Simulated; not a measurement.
## Band structure of CaFeO2

```xyz
4
Lattice="3.8908 0.0000 0.0000 0.0000 3.8908 0.0000 0.0000 0.0000 3.3543" Properties=species:S:1:pos:R:3 pbc="T T T"
Ca    1.9454    1.9454    1.6772
Fe    0.0000    0.0000    0.0000
O     1.9454    0.0000    0.0000
O     0.0000    1.9454    0.0000
```

Atom numbers follow the list: Ca1, Fe2, O3, O4.

The geometry is COD entry 4124115, unchecked; take it as a test cell.

Semilocal functionals without U often leave such compounds metallic or with too small a gap, and the real magnetic order may differ.

The magnetic state is the one reached from the start moments; no search over orders was made, so it needn't be the ground state.

Theory: DFT, PBE, all-electron LAPW, scalar-relativistic.

The runs use a Γ-centred 9×9×10 k mesh, Fermi–Dirac smearing of 0.03 eV, basis error target 1 meV/atom, spin-polarised from start moments Fe2 3 μB, ending with a cell moment of 3.18 μB.

Points in fractions of the reciprocal vectors of this cell: Γ (0, 0, 0), X (0, 0.5, 0), M (0.5, 0.5, 0), Z (0, 0, 0.5), R (0, 0.5, 0.5), A (0.5, 0.5, 0.5). The path joins them by straight lines in the order Γ–X–M–Γ–Z–R–A–Z–X; legs that retrace an earlier one aren't tabulated. Energies are in eV from the Fermi level.

Question: Is there a gap?

Answer: none: bands cross the Fermi level, a metal.

Question: List the levels between -5 and 4 eV at the symmetry points.

Answer: 
Γ spin-up: -3.88, -3.57, -3.52, -3.02, -2.97 (×2), -2.85 (×2), -2.12, 1.16, 2.95
Γ spin-down: -3.54, -2.67, -2.64 (×2), -2.23, -0.50, -0.01 (×2), 0.81, 2.21, 3.11, 4.00
X spin-up: -4.88, -4.65, -4.53, -3.87, -3.28, -2.94, -1.65, -1.31, -0.87, 2.95
X spin-down: -4.75, -4.31, -4.17, -3.69, -3.55, -1.65, 0.06, 0.95, 1.17, 1.58, 2.86
M spin-up: -4.90 (×2), -3.32, -2.44, -1.85, -1.43 (×2), 2.06
M spin-down: -4.05 (×2), -2.17, -1.70, 1.14 (×3)
Z spin-up: -4.38, -3.49, -3.23 (×2), -3.05 (×2), -2.10 (×2), 3.36
Z spin-down: -4.11, -2.87 (×2), -0.47 (×2), -0.29, 0.45, 0.84, 3.32
R spin-up: -4.66, -4.57, -3.83, -3.31, -2.11, -1.86, -1.69, -0.27, 3.12
R spin-down: -4.73, -4.43 (×2), -3.58, -0.69, 0.48, 0.92, 0.92, 2.07, 3.02
A spin-up: -2.19, -1.61, -1.58, -1.53 (×2), 0.32, 2.08
A spin-down: -4.71 (×2), -1.90, 0.13, 0.78, 1.01 (×2), 1.35

Timing: the run behind this (4 atoms in its input) needed 3.7 min on one thread (processor not recorded). The program was a development build.
